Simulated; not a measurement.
## Fixed-spin-moment curve of KCrO₂ (R-3m)

```
K Cr O
1.0
     1.52212    0.87880    5.96407
    -1.52212    0.87880    5.96407
     0.00000   -1.75760    5.96407
K Cr O
1 1 2
Direct
  0.00000 0.00000 0.00000
  0.50000 0.50000 0.50000
  0.22410 0.22410 0.22410
  0.77590 0.77590 0.77590
```

Geometry: a structure as deposited in COD; nothing is relaxed.

Settings: PBE, 13×13×13 k mesh, Fermi–Dirac smearing of 0.05 eV. PAW means the program on its default frozen-core files; LAPW is all-electron LAPW. Site moments are integrated in spheres about the atoms, whose radii differ between the methods. Start moments of the first PAW run (μB): Cr2 3.

The total moment M of the cell is held by giving each spin its own Fermi level. Half their difference over μB is the field that would hold M, so μB·B = dF/dM. Energies count from each method's free run. The held moment starts on the atoms that carry the free run's moments.

Q: Does the cell keep a net moment when the moments are free, and how does its energy change with a held moment?

A: The free run ends with M = 3.00 μB per cell. 
```json
{"M (μB/cell)": "0.00", "ΔF PAW (meV/cell)": "+1307.8", "ΔF LAPW (meV/cell)": "–", "B, PAW (T)": "–", "largest site moment, PAW (μB)": "0.00", "pressure, PAW (GPa)": "-3.5"}
{"M (μB/cell)": "0.60", "ΔF PAW (meV/cell)": "+1007.4", "ΔF LAPW (meV/cell)": "+998.1", "B, PAW (T)": "-8091", "largest site moment, PAW (μB)": "0.52", "pressure, PAW (GPa)": "-0.2"}
{"M (μB/cell)": "1.20", "ΔF PAW (meV/cell)": "+801.0", "ΔF LAPW (meV/cell)": "+789.1", "B, PAW (T)": "-976", "largest site moment, PAW (μB)": "1.01", "pressure, PAW (GPa)": "0.3"}
{"M (μB/cell)": "1.80", "ΔF PAW (meV/cell)": "+687.1", "ΔF LAPW (meV/cell)": "–", "B, PAW (T)": "-5663", "largest site moment, PAW (μB)": "1.52", "pressure, PAW (GPa)": "-0.1"}
{"M (μB/cell)": "2.40", "ΔF PAW (meV/cell)": "+396.7", "ΔF LAPW (meV/cell)": "–", "B, PAW (T)": "-10885", "largest site moment, PAW (μB)": "2.02", "pressure, PAW (GPa)": "1.1"}
{"M (μB/cell)": "2.70", "ΔF PAW (meV/cell)": "+196.1", "ΔF LAPW (meV/cell)": "–", "B, PAW (T)": "-11966", "largest site moment, PAW (μB)": "2.25", "pressure, PAW (GPa)": "2.2"}
{"M (μB/cell)": "3.45", "ΔF PAW (meV/cell)": "+983.3", "ΔF LAPW (meV/cell)": "+987.4", "B, PAW (T)": "+40120", "largest site moment, PAW (μB)": "2.57", "pressure, PAW (GPa)": "8.5"}
{"M (μB/cell)": "3.90", "ΔF PAW (meV/cell)": "+2078.4", "ΔF LAPW (meV/cell)": "–", "B, PAW (T)": "+43965", "largest site moment, PAW (μB)": "2.69", "pressure, PAW (GPa)": "13.6"}
```

Against an unpolarised PAW run, spin polarisation gains 326.9 meV per atom; the pressure goes from -3.5 to 3.7 GPa, the usual magnetovolume effect: the magnetic state wants the larger volume.

Separate runs put a uniform field on the spins (g = 2):

```tsv
field (T)	M PAW (μB/cell)
300	3.000
600	3.000
```

The rows needn't lie on one branch: at M = 0 the run is unmagnetised, so slopes across such rows needn't follow B.

The runs typed with the search for lower states off end where their start leads. These are results for the start and cell typed. The real compound can order otherwise, in a larger cell, or not at all, since semilocal functionals without spin fluctuations often overstate magnetism; near a collapse of the moment, mesh and smearing move it by tens of per cent.

Cost: 16 timed runs behind this (inputs of 4 atoms) took 13 s to 6.2 min of wall time each (median 44 s), on 2 threads of Arm Neoverse N1. Launch command: `dft run input.yaml --threads 2 --pin off --max-ram 6144MiB --backend cpu --events-out ev --progress --plain --runs-dir out`. The hosts were shared, and the program was a development build.
